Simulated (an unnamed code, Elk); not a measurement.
# Bands of ZrB

```
CELL_PARAMETERS angstrom
0.00000 2.32500 2.32500
2.32500 0.00000 2.32500
2.32500 2.32500 0.00000
ATOMIC_POSITIONS crystal
Zr 0.00000 0.00000 0.00000
B 0.50000 0.50000 0.50000
```

Atoms are numbered in the order listed.

The geometry is COD entry 9008776, unchecked; take it as a test cell.

Spin polarisation is left out, and whether a magnetic state lies lower isn't shown here.

Level of theory: Elk 11.2.3 with local patches, DFT, PBE, all-electron APW+lo, Dirac cores, scalar-relativistic bands.

Numerical set-up: a Γ-centred 11×11×11 k mesh, Fermi–Dirac smearing of 0.0544 eV, R·Kmax = 8 on the mean sphere radius, lmax = 10, no spin polarisation; the unnamed code's LAPW agrees with Elk's plain run of this crystal in finding no gap (where the two part, Elk's levels and gaps are left out).

Points in fractions of the reciprocal vectors of this cell: Γ (0, 0, 0), X (0.5, 0, 0.5), U (0.625, 0.25, 0.625), K (0.375, 0.375, 0.75), L (0.5, 0.5, 0.5), W (0.5, 0.25, 0.75). The path joins them by straight lines in the order Γ–X–U–K–Γ–L–W–X; legs that retrace an earlier one aren't tabulated. Energies are in eV from the Fermi level.

List the levels at X between -5 and 5 eV.

-1.14, -0.31, 2.56 (×2).

List the levels at U between -5 and 5 eV.

-1.76, -0.73, 0.27, 3.22.

List the levels at W between -5 and 5 eV.

-0.98 (×2), -0.98.

What is the band gap?

none: with an odd electron count and no spin polarisation the bands can't all be full, a metal in this set-up (spin order or a larger cell could open a gap).

Wall times with 2 atoms in the input: unnamed code, 20 s, on one thread (processor not recorded). The unnamed code was a development build.
